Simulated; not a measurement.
A run of the program:

The input input.yaml:

```yaml
crystal:
  lattice:
    - [2.842, 0.0, 0.0]
    - [0.0, 2.842, 0.0]
    - [0.0, 0.0, 3.809]
  atoms:
    - { symbol: Rh, position: [0.5, 0.5, 0.5] }
    - { symbol: Nb, position: [0.0, 0.0, 0.0] }
hamiltonian:
  xc: pbesol
  pseudopotentials: { kind: paw }
kpoints:
  mp_grid: { grid: [9, 9, 7] }
scf:
  occupations: { method: fermi_dirac, width: 0.05 }
output:
  forces: true
  stress: true
  eigenvalues: true
  write_density: true
  write_potential: true
  elf: true
  volumetric_format: npy
relax:
  f_tol: 0.01
  max_steps: 40
  cell: { stress_tol: 0.05, p_target: 10.0 }
```

Potentials or basis: built-in PAW.

The run is started by

```bash
$ dft run input.yaml --threads 2 --pin off --max-ram 5632MiB --backend cpu --events-out ev --progress --plain --runs-dir out
```

Hardware: 2 threads of Arm Neoverse V1, on a shared host.

Problem. Estimate the wall time of this run.

Solution. Wall time 7.5 s on 2 threads of Arm Neoverse V1 (shared host), peak memory 0.33 GiB. Counts: scf iterations 39, plane waves 585, k points 60, bands 19, ion steps 6.
